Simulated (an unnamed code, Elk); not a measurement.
# Where the states of Hg lie

```
Hg
1.0
     1.73000    0.99882    2.23400
    -1.73000    0.99882    2.23400
     0.00000   -1.99763    2.23400
Hg
1
Cartesian
  0.0000 0.0000 0.0000
```

The geometry is COD entry 1541226, unchecked; take it as a test cell.

Spin–orbit coupling is left out, though it moves levels of the heavy atoms by tenths of an eV or more.

Computed with DFT, PBE, all-electron APW+lo, Dirac cores, scalar-relativistic bands in Elk 11.2.3 with local patches.

Numerical set-up: a Γ-centred 10×10×10 k mesh, Fermi–Dirac smearing of 0.0544 eV, R·Kmax = 8 on the mean sphere radius, lmax = 10, no spin polarisation; the unnamed code's LAPW agrees with Elk's plain run of this crystal in finding no gap (where the two part, Elk's levels and gaps are left out).

States per eV and cell, averaged over 0.6 eV, from -5.5 to 3.5 eV, with energies (bin centres) from the Fermi level; empty bins are left out. The partial columns, the largest 4 alone, are parts inside the muffin-tin spheres by angular momentum, or the part between the spheres (interstitial), summed over atoms of an element.

```csv
E (eV),total,Hg d,interstitial,Hg s,Hg p
-5.3,0.49,0.37,0.06,0.05,0.01
-4.8,0.25,0.09,0.07,0.07,0.02
-4.2,0.26,0.08,0.08,0.08,0.02
-3.6,0.28,0.07,0.09,0.09,0.03
-3.0,0.34,0.08,0.11,0.12,0.03
-2.4,0.38,0.08,0.12,0.15,0.04
-1.9,0.33,0.05,0.10,0.14,0.04
-1.3,0.30,0.04,0.10,0.12,0.04
-0.7,0.30,0.03,0.11,0.11,0.05
-0.1,0.28,0.03,0.11,0.09,0.06
0.5,0.26,0.03,0.11,0.06,0.06
1.0,0.26,0.03,0.12,0.03,0.08
1.6,0.40,0.04,0.18,0.06,0.12
2.2,0.45,0.04,0.20,0.08,0.13
2.8,0.43,0.04,0.19,0.07,0.13
3.3,0.32,0.03,0.14,0.06,0.09
```

(1) Which of the resolved shells contributes most within 0.3 eV of the Fermi level?

(2) Where is the centre of the filled Hg d states between -15 eV and the top of the filled states?

## Answers

(1) Hg s, with 28 % of all states there; Hg p follows with 21 %.

(2) -6.72 eV from the Fermi level.

Wall times: unnamed code, 29 s, on one thread (processor not recorded). Time covers all that its run computed. The unnamed code was a development build.
